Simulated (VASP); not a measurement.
# GaP (P1) in VASP: dielectric tensor with RPBE

Aim: the dielectric tensor of GaP with RPBE.

All numbers are computed with VASP 6.6.1; they aren't measurements. Logs are shortened: lines on timing, memory, paths and dates and some standing lists are left out, and cuts for length are marked.

### Step 1. The cell of the first run

The typed cell holds 8 atoms: a = 3.886 Å, b = 6.731 Å, c = 6.811 Å, α = 70.77°, β = 90.00°, γ = 90.00°.

The cell comes from a database or a generator and needn't be the stable form of this composition.

### Step 2. Dielectric tensor, RPBE (all atoms moved at random, sigma 0.02 Å a component)

INCAR

```
SYSTEM = GaP
PREC     = Accurate       ! precision mode
ENCUT    = 600            ! plane-wave cutoff, eV
EDIFF    = 1E-8           ! SCF threshold, eV
ISMEAR   = 0              ! smearing method
SIGMA    = 0.1            ! smearing width, eV
LREAL    = .False.        ! projectors in reciprocal space
LASPH    = .True.         ! aspherical terms in the spheres
NELM     = 100            ! most SCF steps
ALGO     = Normal         ! electronic algorithm
ISIF     = 2              ! what is computed and relaxed
LWAVE    = .False.        ! write WAVECAR
LCHARG   = .False.        ! write CHGCAR
GGA      = RP             ! functional
LEPSILON = .True.         ! dielectric tensor by DFPT
```

GaP.cif

```cif
data_GaP
_cell_length_a 3.88603035
_cell_length_b 6.73080201
_cell_length_c 6.81095166
_cell_angle_alpha 70.76698588
_cell_angle_beta 89.99999992
_cell_angle_gamma 89.99999987
_space_group_name_H-M_alt 'P1'
_space_group_name_Hall 'P 1'
_space_group_IT_number 1
loop_
_space_group_symop_operation_xyz
'x,y,z'
loop_
_atom_site_label
_atom_site_type_symbol
_atom_site_symmetry_multiplicity
_atom_site_Wyckoff_symbol
_atom_site_fract_x
_atom_site_fract_y
_atom_site_fract_z
_atom_site_occupancy
Ga1 Ga 1 a 0.4947558700 0.0676806400 0.3070268000 1
Ga2 Ga 1 a 0.0036371500 0.5624894700 0.3016468500 1
Ga3 Ga 1 a 0.5027381800 0.9377793500 0.6955411500 1
Ga4 Ga 1 a 0.9922386200 0.4314096700 0.6984201200 1
P1 P 1 a 0.5006050500 0.4416179400 0.1726552300 1
P2 P 1 a 0.0000893500 0.9425948700 0.1724105900 1
P3 P 1 a 0.5055101400 0.5571258900 0.8265567600 1
P4 P 1 a 0.0004256400 0.0593021600 0.8257425000 1
```

KPOINTS

```
Automatic mesh
0
Gamma
  5 3 3
  0 0 0
```

POSCAR

```
Ga P 
 1.0000000000000000
     3.8860303500000000    0.0000000000000000    0.0000000000000000
     0.0000000152717066    6.7308020099999997    0.0000000000000000
     0.0000000095098840    2.2436006713051762    6.4308101000243907
 Ga  P  
   4   4
Cartesian
  1.9226363306140428  1.1443905223387665  1.9744310464181685
  0.0141340867463032  4.4627803304369280  1.9398336096205424
  1.9536558465197698  7.8725237249768680  4.4728930524025801
  3.8558694049923723  4.4707089240544784  4.4914071617562472
  1.9453664260494583  3.3598123081364086  1.1103129969060341
  0.0003472328464095  6.7312399610758096  1.1087397635231642
  1.9644277626414710  5.6043673618428711  5.3154295604514363
  0.0016540587165345  2.2517875250505561  5.3101932090193911
```

Potentials or basis: VASP PAW PBE potentials, release 64 (Ga_d_GW, P_GW).

On the command line:

```
$ ase convert -i cif -o vasp GaP.cif POSCAR
$ cat potpaw_PBE.64/Ga_d_GW/POTCAR potpaw_PBE.64/P_GW/POTCAR > POTCAR
$ mpirun -np 1 vasp_std > vasp.out
```

OUTCAR:

```text
SYSTEM = GaP
   PREC = Accurate
   ENCUT = 600
   EDIFF = 1E-8
   ISMEAR = 0
   LREAL = .False.
   LASPH = .True.
   NELM = 100
   ISIF = 2
   GGA = RP
   LEPSILON = .True.

 ion  position               nearest neighbor table
   1  0.495  0.068  0.307-   5 2.38   6 2.40   6 2.43   3 2.50
   2  0.004  0.562  0.302-   5 2.37   5 2.39   6 2.42   4 2.55
   3  0.503  0.938  0.696-   8 2.38   8 2.40   7 2.42   1 2.50
   4  0.992  0.431  0.698-   7 2.35   8 2.37   7 2.44   2 2.55
   5  0.501  0.442  0.173-   7 2.23   2 2.37   1 2.38   2 2.39
   6  0.000  0.943  0.172-   8 2.23   1 2.40   2 2.42   1 2.43
   7  0.506  0.557  0.827-   5 2.23   4 2.35   3 2.42   4 2.44
   8  0.000  0.059  0.826-   6 2.23   4 2.37   3 2.38   3 2.40

  LATTYP: Found a simple monoclinic cell.
 ALAT       =     6.7308020100
 B/A-ratio  =     0.5773502688
 C/A-ratio  =     1.0119078900
 COS(beta)  =    -0.3294107466

  Lattice vectors:

 A1 = (   0.0000000153,   6.7308020100,   0.0000000000)
 A2 = (   3.8860303500,   0.0000000000,   0.0000000000)
 A3 = (  -0.0000000095,  -2.2436006713,  -6.4308101000)

Analysis of symmetry for initial positions (statically):
=====================================================================
 Subroutine PRICEL returns:
 Original cell was already a primitive cell.

 Routine SETGRP: Setting up the symmetry group for a
 simple monoclinic supercell.

 Subroutine GETGRP returns: Found  1 space group operations
 (whereof  1 operations were pure point group operations)
 out of a pool of  4 trial point group operations.

The static configuration has the point symmetry C_1 .

Analysis of symmetry for dynamics (positions and initial velocities):
=====================================================================
 Subroutine PRICEL returns:
 Original cell was already a primitive cell.

 Routine SETGRP: Setting up the symmetry group for a
 simple monoclinic supercell.

 Subroutine GETGRP returns: Found  1 space group operations
 (whereof  1 operations were pure point group operations)
 out of a pool of  4 trial point group operations.

The dynamic configuration has the point symmetry C_1 .

 Subroutine INISYM returns: Found  1 space group operations
 (whereof  1 operations are pure point group operations),
 and found     1 'primitive' translations

----------------------------------------------------------------------------------------

                                     Primitive cell

  volume of cell :     168.2049

  direct lattice vectors                    reciprocal lattice vectors
     3.886030350  0.000000000  0.000000000     0.257332010 -0.000000001 -0.000000000
     0.000000015  6.730802010  0.000000000     0.000000000  0.148570705 -0.051833801
     0.000000010  2.243600671  6.430810100     0.000000000  0.000000000  0.155501404

  length of vectors
     3.886030350  6.730802010  6.810951660     0.257332010  0.157353098  0.155501404

  position of ions in fractional coordinates (direct lattice)
     0.494755870  0.067680640  0.307026800
     0.003637150  0.562489470  0.301646850
     0.502738180  0.937779350  0.695541150
     0.992238620  0.431409670  0.698420120
     0.500605050  0.441617940  0.172655230
     0.000089350  0.942594870  0.172410590
     0.505510140  0.557125890  0.826556760
     0.000425640  0.059302160  0.825742500

  ion indices of the primitive-cell ions
   primitive index   ion index
                 1           1
                 2           2
                 3           3
                 4           4
                 5           5
                 6           6
                 7           7
                 8           8

[... 117 lines left out ...]
 Fermi energy:         4.8352864992

 k-point     1 :       0.0000    0.0000    0.0000
  band No.  band energies     occupation
      1     -10.2886      2.00000
      2     -10.2656      2.00000
      3     -10.2189      2.00000
      4     -10.2035      2.00000
      5     -10.1782      2.00000
      6     -10.1618      2.00000
[... 1047 lines left out ...]
     42       7.6758      0.00000
     43       8.5776      0.00000

  FORCE on cell =-STRESS in cart. coord.  units (eV):
  Direction    XX          YY          ZZ          XY          YZ          ZX
  --------------------------------------------------------------------------------------
  -------------------------------------------------------------------------------------
  Total        2.2389134      1.9875751      1.0892918     -0.2215767     -0.0932622     -0.1272955
  in kB       21.3259893     18.9319543     10.3756699     -2.1105521     -0.8883369     -1.2125085
  external PRESSURE =      16.8778712 kB  Pullay stress =       0.0000000 kB

 VOLUME and BASIS-vectors are now :
 -----------------------------------------------------------------------------
  energy-cutoff  :      600.00
  volume of cell :      168.20
      direct lattice vectors                 reciprocal lattice vectors
     3.886030350  0.000000000  0.000000000     0.257332010 -0.000000001 -0.000000000
     0.000000015  6.730802010  0.000000000     0.000000000  0.148570705 -0.051833801
     0.000000010  2.243600671  6.430810100     0.000000000  0.000000000  0.155501404

 POSITION                                       TOTAL-FORCE (eV/Angst)
 -----------------------------------------------------------------------------------
      1.92264      1.14439      1.97443         0.156285     -0.262938      0.082848
      0.01413      4.46278      1.93983        -0.125355      0.254988      0.518091
      1.95366      7.87252      4.47289        -0.064614     -0.186742     -0.214391
      3.85587      4.47071      4.49141         0.433816      0.163421     -0.590613
      1.94537      3.35981      1.11031         0.133144      0.039791     -0.274288
      0.00035      6.73124      1.10874        -0.150243     -0.024279     -0.026370
      1.96443      5.60437      5.31543        -0.462052      0.131004      0.135914
      0.00165      2.25179      5.31019         0.079020     -0.115245      0.368809
 -----------------------------------------------------------------------------------
    total drift:                                0.000082     -0.000540     -0.000542

  FREE ENERGIE OF THE ION-ELECTRON SYSTEM (eV)
  ---------------------------------------------------
  free  energy   TOTEN  =       -32.5560649089 eV

  energy  without entropy=      -32.5560649089  energy(sigma->0) =      -32.55606491

 HEAD OF MICROSCOPIC STATIC DIELECTRIC TENSOR (INDEPENDENT PARTICLE, excluding Hartree and local field effects)
 ------------------------------------------------------
          14.137432     0.066619     0.017912
           0.066289    13.894748    -0.457937
           0.017505    -0.457900    18.565021
 ------------------------------------------------------

 Free energy of the ion-electron system (eV)
  ---------------------------------------------------
  ---------------------------------------------------
  free energy    TOTEN  =        -6.51965878 eV

  energy without entropy =       -6.51965878

------------------------ aborting loop because EDIFF is reached ----------------------------------------

--------------------------------------- Ionic step        2  -------------------------------------------

------------------------ aborting loop because EDIFF is reached ----------------------------------------

--------------------------------------- Ionic step        3  -------------------------------------------

 Free energy of the ion-electron system (eV)
  ---------------------------------------------------
  ---------------------------------------------------
  free energy    TOTEN  =        -8.49624998 eV

  energy without entropy =       -8.49624998

------------------------ aborting loop because EDIFF is reached ----------------------------------------

 PIEZOELECTRIC TENSOR FIELD DIRECTION 3  (e Angst)
 -----------------------------------------------------------------------------
     0.06514  0.00917  0.01806           ( -0.00189 -0.00119  0.00012)
     0.00918  0.07316 -0.00340           ( -0.00119 -0.00197  0.00010)
     0.01805 -0.00340  0.11446           (  0.00012  0.00010  0.00381)

 PIEZOELECTRIC TENSOR FIELD DIRECTION 3  (C/m^2)
 -----------------------------------------------------------------------------
     0.00620  0.00087  0.00172
     0.00087  0.00697 -0.00032
     0.00172 -0.00032  0.01090

 MACROSCOPIC STATIC DIELECTRIC TENSOR (including local field effects in DFT)
 ------------------------------------------------------
          13.829118     0.069388     0.023572
           0.069110    13.607456    -0.448690
           0.023221    -0.448629    17.999532
 ------------------------------------------------------

 PIEZOELECTRIC TENSOR (including local field effects)  for field in x, y, z        (e  Angst)
          XX          YY          ZZ          XY          YZ          ZX
  --------------------------------------------------------------------------------
  x    -0.28733    -0.00970    -0.04547     0.01946    -0.08051     0.13712
  y     0.00482    -0.02738     0.00971    -0.11455     0.12105     0.06960
  z     0.06514     0.07316     0.11446     0.00918    -0.00340     0.01806

 PIEZOELECTRIC TENSOR (including local field effects)  for field in x, y, z        (C/m^2)
          XX          YY          ZZ          XY          YZ          ZX
  --------------------------------------------------------------------------------
  x    -0.02737    -0.00092    -0.00433     0.00185    -0.00767     0.01306
  y     0.00046    -0.00261     0.00092    -0.01091     0.01153     0.00663
  z     0.00620     0.00697     0.01090     0.00087    -0.00032     0.00172

 BORN EFFECTIVE CHARGES (including local field effects) (in |e|, cummulative output)
 ---------------------------------------------------------------------------------
 ion    1
    1     1.92121    -0.00325    -0.01024
    2    -0.01501     1.60190     0.03132
    3    -0.03266     0.02522     1.46057
 ion    2
    1     1.86743     0.00285     0.00373
    2     0.01704     1.63201    -0.06788
    3     0.03372    -0.09814     1.49567
 ion    3
    1     1.89004     0.01012    -0.00455
    2    -0.01951     1.69777    -0.06357
    3    -0.01083    -0.07954     1.50463
 ion    4
    1     1.87872     0.02313     0.02682
    2     0.05270     1.51488     0.02966
    3     0.09122     0.00793     1.48851
 ion    5
    1    -1.88213    -0.00979     0.01254
    2    -0.02241    -1.56348     0.02928
    3    -0.00775     0.05147    -1.51733
 ion    6
    1    -1.88354     0.02736     0.02034
    2     0.04068    -1.65583     0.00359
    3     0.03111     0.02185    -1.49635
 ion    7
    1    -1.87740    -0.05107    -0.03699
    2    -0.07273    -1.62605     0.00160
    3    -0.10480     0.05834    -1.49053
 ion    8
    1    -1.91433     0.00065    -0.01164
    2     0.01924    -1.60120     0.03598
    3    -0.00001     0.01287    -1.44517
```

Run time: 43 min. Hardware: 1 thread of Intel Xeon 6975P-C (Granite Rapids), shared host; peak memory 0.73 GiB.

What came out:

```yaml
Band_gap_on_the_k_mesh: 0.96 eV
Electronic_dielectric_tensor_diagonal: 13.83, 13.61, 18.00
Born_charges_mean_of_the_diagonal: Ga +1.66, +1.67, +1.70, +1.63; P -1.65, -1.68, -1.66 e
```

Levels at points of the mesh, in eV from the valence-band top:
| k point | band 33 | band 34 | band 35 | band 36 | band 37 | band 38 | band 39 | band 40 |
| --- | --- | --- | --- | --- | --- | --- | --- | --- |
| (0.00, 0.00, 0.00) | -0.39 | -0.09 | -0.05 | 0.00 | 0.96 | 1.21 | 1.57 | 1.63 |

Electronic dielectric tensor:
```
13.83  0.07  0.02
 0.07 13.61 -0.45
 0.02 -0.45 18.00
```

Born effective charge tensors (e):
atom 1, Ga
```
 1.92  0.00 -0.01
-0.02  1.60  0.03
-0.03  0.03  1.46
```
atom 2, Ga
```
 1.87  0.00  0.00
 0.02  1.63 -0.07
 0.03 -0.10  1.50
```
atom 3, Ga
```
 1.89  0.01  0.00
-0.02  1.70 -0.06
-0.01 -0.08  1.50
```
atom 4, Ga
```
1.88 0.02 0.03
0.05 1.51 0.03
0.09 0.01 1.49
```
atom 5, P
```
-1.88 -0.01  0.01
-0.02 -1.56  0.03
-0.01  0.05 -1.52
```
atom 6, P
```
-1.88  0.03  0.02
 0.04 -1.66  0.00
 0.03  0.02 -1.50
```
atom 7, P
```
-1.88 -0.05 -0.04
-0.07 -1.63  0.00
-0.10  0.06 -1.49
```
atom 8, P
```
-1.91  0.00 -0.01
 0.02 -1.60  0.04
 0.00  0.01 -1.45
```

Caveat: the PAW data sets were made with another functional, which shifts forces and pressure a little; an odd mesh through Γ misses points on the zone boundary, where band edges often lie.
